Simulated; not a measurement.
The system is CaS (Oldhamite).

```
Ca S
1.0
     0.00000    2.84300    2.84300
     2.84300    0.00000    2.84300
     2.84300    2.84300    0.00000
Ca S
1 1
Direct
  0.00000 0.00000 0.00000
  0.50000 0.50000 0.50000
```

Base run:

| Property | Result |
| --- | --- |
| Program | unnamed code |
| Functional | PBE |
| Potentials or basis | built-in PAW |
| Cutoff | 420 eV (not typed: the program's choice for these potentials) |
| k mesh | 8 × 8 × 8 |
| Occupations | fermi-dirac, width 0.05 eV |
| Spin | no spin polarisation |

Its results: band gap on the k mesh 2.35 eV, indirect (least direct gap 3.16 eV); pressure 0.8 GPa.

Task: The run is repeated on the same cell with these changes: functional from PBE to LDA. What comes out?

Result: Band gap on the k mesh 2.14 eV, indirect (least direct gap 2.96 eV); pressure -3.8 GPa.

LDA binds more tightly than PBE, so the same cell stands under less pressure.

Caveats: the PAW data sets come from PBE, with cores solved anew for the run's functional, which leaves a small shift of forces and pressure (some runs).

Wall time of the runs with 2 atoms in the input: PBE band structure, 2.3 s; LDA band structure, 3.4 s. They ran on one thread of Intel Xeon at 2.3 GHz. The times give a sense of scale, and aren't a controlled comparison. The hosts were shared, and the program was a development build.
